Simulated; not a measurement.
**Band structure of VSb₂**

```
V Sb
1.0
    -3.27690    3.27690    2.81830
     3.27690   -3.27690    2.81830
     3.27690    3.27690   -2.81830
V Sb
2 4
Direct
  0.25000 0.25000 0.00000
  0.75000 0.75000 0.00000
  0.65568 0.15568 0.81136
  0.15568 0.34432 0.50000
  0.34432 0.84432 0.18864
  0.84432 0.65568 0.50000
```

Atom numbers follow the list: V1, V2, Sb3, Sb4, Sb5, Sb6.

The cell is a measured one (Crystallography Open Database entry 8100157); the temperature and pressure of the measurement aren't taken into account, and nothing was relaxed.

Other magnetic orders may lie lower; this is the state that the run reached.

No spin–orbit coupling, which matters for the heavy atoms here.

Method: DFT, PBE, all-electron LAPW, scalar-relativistic.

Sampling and basis: a Γ-centred 7×7×7 k mesh, Fermi–Dirac smearing of 0.05 eV, basis error target 0.5 meV/atom, spin-polarised from start moments V1 1.5, V2 1.5 μB, ending with a cell moment of 0.37 μB.

Points in fractions of the reciprocal vectors of this cell: Γ (0, 0, 0), X (0, 0, 0.5), M (-0.5, 0.5, 0.5), Z (0.435, 0.435, -0.435), Z0 (-0.435, 0.565, 0.435), P (0.25, 0.25, 0.25). The path joins them by straight lines in the order Γ–X–M–Γ–Z–Z0–M–X–P; legs that retrace an earlier one aren't tabulated. Energies are in eV from the Fermi level.

(1) Metal or insulator at this level of theory?

(2) Tabulate bands 55 to 62 of the spin-down channel, counted from the lowest band of the run, along the path.

Answers

(1) No gap opens: metallic or semimetallic.

(2) 
```tsv
k (1/Å)	point	band 55	band 56	band 57	band 58	band 59	band 60	band 61	band 62
0.00	Γ	-3.41	-2.90	-1.97	-1.42	-0.21	0.20	0.85	0.85
0.17		-2.91	-2.77	-2.08	-1.51	0.02	0.35	0.74	0.93
0.34		-2.36	-2.08	-1.97	-1.74	0.09	0.54	0.80	0.98
0.51		-2.68	-2.35	-1.37	-1.28	0.09	0.41	0.64	1.00
0.68	X	-2.82	-2.06	-1.28	-0.99	0.09	0.17	0.55	1.00
0.85		-2.11	-1.94	-1.25	-0.91	-0.06	0.38	0.67	0.77
1.02		-1.49	-1.47	-1.20	-0.68	-0.14	-0.05	0.83	0.87
1.19		-1.19	-1.06	-1.03	-0.31	0.05	0.12	0.64	1.03
1.36	M	-1.16	-0.94	-0.73	0.03	0.19	0.33	0.33	1.36
1.60		-1.43	-1.21	-1.15	-0.76	0.01	0.47	0.56	1.04
1.84		-2.24	-1.83	-1.55	-1.30	0.38	0.60	0.66	0.86
2.07		-2.70	-2.69	-2.37	-1.47	0.31	0.33	0.70	0.93
2.31	Γ	-3.41	-2.90	-1.97	-1.42	-0.21	0.20	0.85	0.85
2.56		-2.55	-2.37	-1.83	-1.31	0.02	0.10	0.58	0.58
2.80		-1.46	-1.27	-1.27	-0.69	-0.17	-0.11	0.26	0.26
3.04		-1.06	-0.70	-0.43	-0.43	-0.25	-0.21	0.39	0.39
3.28	Z	-1.09	-0.96	-0.94	-0.03	0.15	0.15	0.22	0.99
3.60		-1.20	-0.97	-0.73	-0.55	-0.12	0.23	0.42	0.71
3.92		-1.60	-1.60	-0.83	-0.83	0.04	0.04	0.41	0.41
4.23		-1.20	-0.97	-0.73	-0.55	-0.12	0.23	0.42	0.71
4.55	Z0	-1.09	-0.96	-0.94	-0.03	0.15	0.15	0.22	0.99
4.58		-1.12	-0.94	-0.86	0.00	0.21	0.23	0.23	1.10
4.62		-1.15	-0.94	-0.79	0.02	0.20	0.28	0.28	1.21
4.66		-1.16	-0.94	-0.74	0.03	0.19	0.32	0.32	1.32
4.69	M	-1.16	-0.94	-0.73	0.03	0.19	0.33	0.33	1.36
5.37	X	-2.82	-2.06	-1.28	-0.99	0.09	0.17	0.55	1.00
5.51		-2.82	-2.18	-1.42	-1.10	0.00	0.40	0.47	1.03
5.65		-2.70	-2.49	-1.84	-0.97	-0.22	0.04	0.90	1.13
5.79		-2.25	-2.07	-2.01	-0.74	-0.48	-0.40	1.08	1.13
5.93	P	-1.94	-1.94	-1.28	-1.28	-0.51	-0.51	1.13	1.13
```

Timing: the run behind this (6 atoms in its input) took 4.7 min of wall time on 2 threads (processor not recorded). The program was a development build.
